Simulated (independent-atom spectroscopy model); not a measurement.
# Na₂In₂GeS₆: microprobe k-ratios

Material: Na₂In₂GeS₆, density 3.085 g/cm³ (from a DFT-relaxed cell). Simulated microprobe data: single-scattering Monte Carlo (8000 tracks, Dirac elastic cross sections, Joy-Luo stopping), k-ratios against notional pure-element standards, absorption on the way out, no fluorescence or Coster-Kronig feeding. H to Be give no line.

Beam 20 keV at normal incidence, take-off angle 40°.

| line | mass share (%) | k-ratio | k / mass fraction | escaping fraction | mean depth (nm) |
| --- | --- | --- | --- | --- | --- |
| Na Kα | 8.5 | 0.0335 | 0.39 | 0.26 | 960 |
| In Lα | 42.5 | 0.346 | 0.81 | 0.76 | 860 |
| Ge Lα | 13.4 | 0.0669 | 0.50 | 0.31 | 950 |
| S Kα | 35.6 | 0.307 | 0.86 | 0.70 | 900 |

Run: 0.91 s of CPU time on 1 thread of Intel(R) Xeon(R) Processor @ 2.60GHz (shared host), peak memory 0.87 GiB. The time includes the standards where they had not yet been cached.
